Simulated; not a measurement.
Crystal: TiAu.

```xyz
4
Lattice="4.6151 0.0000 0.0000 0.0000 2.9552 0.0000 0.0000 0.0000 4.9475" Properties=species:S:1:pos:R:3 pbc="T T T"
Au    3.4613    1.4776    3.3440
Au    1.1538    1.4776    1.6035
Ti    3.4613    0.0000    0.8896
Ti    1.1538    0.0000    4.0579
```

The cell is a database's computed one.

Program: an electronic-structure code. Alike in all runs: task band structure; potentials or basis built-in PAW; cell as given; cutoff (eV) 420; smearing fermi-dirac 0.05 eV.

Question: Order these runs on this cell by their pressure, lowest first.
A. level RPBE; spin off; k mesh 6 × 9 × 6
B. level LDA; spin off; k mesh 6 × 9 × 6
C. level PBEsol; spin SOC, no magnetisation; k mesh 5 × 7 × 5

Answer: B (-10.3 GPa), C (-6.7 GPa), A (4.2 GPa).

Caveats: the PAW data sets come from PBE, with cores solved anew for the run's functional, which leaves a small shift of forces and pressure.

Runs at the PBE level aren't shown here.

Time and hardware: 3 timed runs behind this (inputs of 4 atoms) needed 9.2 to 87 s of wall time each, on 2 threads of Intel Xeon Platinum 8259CL (Skylake/Cascade Lake). The hosts were shared, and the program was a development build.
